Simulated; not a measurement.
**SiC (Moissanite) under changes of volume**

One of the cells (10.341 Å³/atom); the others are scaled copies at fixed shape and fractional positions:

```
CELL_PARAMETERS angstrom
3.07600 0.00000 0.00000
-1.53800 2.66389 0.00000
0.00000 0.00000 5.04800
ATOMIC_POSITIONS crystal
Si 0.66667 0.33333 0.50000
Si 0.33333 0.66667 0.00000
C 0.66667 0.33333 0.88500
C 0.33333 0.66667 0.38500
```

| Quantity | Value |
| --- | --- |
| Program | unnamed code |
| Functional | r2SCAN |
| Potentials or basis | all-electron LAPW, scalar-relativistic |
| Cutoff | 325 eV (chosen from the basis error) |
| Basis error allowed | 0.002 eV/atom |
| k mesh | 10 × 10 × 5 |
| Occupations | fermi-dirac, width 0.05 eV |
| Spin | no spin polarisation |

```csv
volume (Å³/atom),energy over the lowest point (meV/atom),pressure (GPa),gap on the mesh (eV),largest force (eV/Å)
9.721,30.11,16.1,2.77,0.870
9.927,13.15,10.3,2.80,0.834
10.134,?,?,?,?
10.341,0.00,0.2,2.86,0.767
10.548,2.54,-4.1,2.88,0.737
10.755,10.41,-8.0,2.91,0.708
10.961,23.12,-11.6,2.89,0.680
```

What does the run at 10.134 Å³/atom give?

Energy over the lowest point 3.34 meV/atom; pressure 5.0 GPa; gap on the mesh 2.83 eV; largest force 0.800 eV/Å.

Worked out: A Birch-Murnaghan fit of order 3 (a polynomial in V^(-2/3)) to the other rows has its minimum at 10.35 Å³/atom with B0 = V·E''(V) = 227 GPa and B' = 3.9 at fixed shape and positions, which overstates the stiffness. It gives 3.32 meV/atom at 10.134 Å³/atom, against the run's 3.34, and -dE/dV = 5.0 GPa, against 5.0. A parabola through the other rows of the gap, of slope 1.41 eV per unit of ln V there, gives 2.84 eV, against the run's 2.83.

Energies are extrapolated to zero smearing.

Caveats: an odd mesh through Γ misses points on the zone boundary, where band edges often lie.

Run times: 7 timed runs behind this (r2SCAN single point; inputs of 4 atoms) took 3.4 to 3.8 s of wall time each (median 3.5 s), on 2 threads of AMD EPYC 9R45 (Zen 5). Launch command: `dft run input.yaml --threads 2 --pin off --max-ram 6144MiB --backend cpu --events-out ev --progress --plain --runs-dir out`. The hosts were shared with other jobs. The program was a development build.
